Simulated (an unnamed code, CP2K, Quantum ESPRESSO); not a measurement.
**AlNi: 3 runs at one level of theory**

```xyz
2
Lattice="2.8810 0.0000 0.0000 0.0000 2.8810 0.0000 0.0000 0.0000 2.8810" Properties=species:S:1:pos:R:3 pbc="T T T"
Ni    1.4405    1.4405    1.4405
Al    0.0000    0.0000    0.0000
```

Alike in all runs: task band structure; functional LDA; k mesh 9 × 9 × 9; occupations fermi-dirac, width 0.05 eV; collinear spin, ferromagnetic start; no spin-orbit coupling. LDA stands for any of its common fits. Pressure is positive in compression and, in plane waves, holds the error of the finite cutoff.

| program and potentials | plane-wave cutoff (eV) | notes | pressure (GPa) | net moment per atom (μB) |
| --- | --- | --- | --- | --- |
| Quantum ESPRESSO, PseudoDojo 0.4.1 SR LDA standard | 1333 | - | -9.03 | 0.00 |
| unnamed code, all-electron LAPW, scalar-relativistic | - | - | -8.67 | 0.00 |
| CP2K, GTH_POTENTIALS Ni GTH-PADE-q18, Al GTH-PADE-q3; TZVP-MOLOPT-SR-GTH, TZVP-MOLOPT-PBE-GTH basis | - | atomic basis | -10.21 | 0.00 |

The pressure spans -10.21 (CP2K, GTH_POTENTIALS Ni GTH-PADE-q18, Al GTH-PADE-q3; TZVP-MOLOPT-SR-GTH, TZVP-MOLOPT-PBE-GTH basis) to -8.67 GPa (unnamed code, all-electron LAPW, scalar-relativistic), with all-electron results at -8.67. All agree on the net moment per atom. The state is the one that the start led to, which needn't be the lowest. Rows in atomic bases carry the error of their basis and grid, which can be large.

Differences between rows come from potentials, basis sets and numerical settings, since the functional is the same but for its coding. Runs on potential files found faulty are left out.

All three runs give a negative pressure, so at this volume the B2 cell is stretched relative to its LDA equilibrium and would contract if relaxed. Since the lattice parameter is close to the measured one, this fits the usual overbinding of LDA in transition-metal compounds. The plane-wave result of -9.03 GPa lies near the all-electron value of -8.67 GPa, while the atomic-basis run gives a stronger pull inward at -10.21 GPa; the sign is thus robust, the exact magnitude less so.

The moment vanishes in every run despite the ferromagnetic start, in contrast to elemental nickel but in line with the known lack of ferromagnetism in ordered NiAl. Each Ni has only Al as nearest neighbours, and hybridization of Ni d with Al s and p states leaves the d-derived bands largely filled. The Fermi level then probably falls where the density of states is too low to meet the Stoner criterion. With a single Ni atom per cell, antiparallel arrangements of Ni moments remain untested.

Wall-clock times with 2 atoms in the input: LDA band structure in the unnamed code, 3.1 s on 2 threads of AMD EPYC 9R45 (Zen 5). Each time covers all that its run computed. The hosts were shared, so the times are rough. The unnamed code was a development build. The version of Quantum ESPRESSO was 7.5.
